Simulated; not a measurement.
Runs of the program on LaBiS2O. Symmetry: P4/nmm, No. 129, tetragonal system. Conventional cell: a = 4.055 Å, b = 4.055 Å, c = 14.173 Å, α = 90.00°, β = 90.00°, γ = 90.00°. Bi (site symmetry 4mm) is surrounded by 5 S at 2.52 to 2.88 Å. La (site symmetry 4mm) has 4 O at 2.38 Å as nearest neighbours. S (site symmetry 4mm) has 1 Bi at 2.52 Å as nearest neighbours. Around S (site symmetry 4mm) lie 4 Bi at 2.88 Å. O (site symmetry -4m2) has 4 La at 2.38 Å as nearest neighbours. The cell is a database's computed one.

```tsv
level	cutoff (eV)	gap on the mesh (eV)	pressure (GPa)	relaxed volume (Å³/atom)	largest force (eV/Å)
r2SCAN	500	(a)	0.0	(b)	0.01
RPBE	420	1.24	0.0	(c)	-
PBEsol	420	(d)	0.0	22.32	-
BLYP	420	1.22	0.0	24.93	0.01
LDA	420	0.89	0.0	21.73	-
revPBE	420	1.20	0.0	24.05	-
```

Alike in all rows: task relaxation of cell and atoms; potentials or basis built-in PAW; no spin polarisation; cell relaxed; k mesh 7 × 7 × 2; smearing fermi-dirac 0.05 eV.

Task: Estimate the missing entries.

Result: (a) 1.33; (b) 23.09; (c) 24.33; (d) 0.95.

Caveats: odd divisions of the mesh miss points on the zone boundary, where band edges often lie, so the gap on the mesh can be too wide; the plane-wave basis is chosen anew once the cell has moved, so the energies of steps on either side of that aren't comparable; spin-orbit coupling is left out, which as a rule narrows the gap of such compounds by several tenths of an eV; the PAW data sets come from PBE, with cores solved anew for the run's functional, which leaves a small shift of forces and pressure; the magnetic or orbital state may not be the lowest (some runs).

A k mesh can miss the band edges, and the runs leave out spin-orbit coupling on Bi, La.

Runs at the PBE level aren't shown here.

Wall-clock times with 10 atoms in the input: PBEsol cell relaxation, 34 s; revPBE cell relaxation, 47 s; LDA cell relaxation, 48 s; RPBE cell relaxation, 58 s; r2SCAN cell relaxation, 67 s; BLYP cell relaxation, 68 s. They ran on 4 threads of Arm Neoverse V2. Launch command: `dft run input.yaml --threads 4 --pin off --max-ram 11264MiB --backend cpu --events-out ev --progress --plain --runs-dir out`. The times give a sense of scale, and aren't a controlled comparison. The hosts were shared, and the program was a development build.
